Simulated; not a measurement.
The system is NiTe2 (Melonite).

```
Te Ni
1.0
     3.86100    0.00000    0.00000
    -1.93050    3.34372    0.00000
     0.00000    0.00000    5.29700
Te Ni
2 1
Direct
  0.66667 0.33333 0.75000
  0.33333 0.66667 0.25000
  0.00000 0.00000 0.00000
```

Base run:

| Quantity | Value |
| --- | --- |
| Program | unnamed code |
| Functional | LDA |
| Potentials or basis | all-electron LAPW, scalar-relativistic |
| Cutoff | 271 eV (chosen from the basis error) |
| Basis error allowed | 0.002 eV/atom |
| k mesh | 8 × 8 × 5 |
| Occupations | fermi-dirac, width 0.05 eV |
| Spin | collinear spin, ferromagnetic start |
| Starting moments | [0.0, 0.0, 1.0] μB |

Its results: pressure -5.3 GPa; net moment 0.00 μB per cell; largest force 0.374 eV/Å.

The run is repeated on the same cell with these changes: functional from LDA to r2SCAN. What comes out?

Pressure 0.1 GPa; net moment 0.25 μB per cell; site moments Te -0.00; Ni +0.25 μB; largest force 0.217 eV/Å.

Caveats: the starting moments weren't kept (some runs).

Wall time of the runs with 3 atoms in the input: LDA band structure, 21 s; r2SCAN band structure, 29 s. They ran on 4 threads of Arm Neoverse V2. This isn't a like-for-like benchmark. The hosts were shared, and the program was a development build.
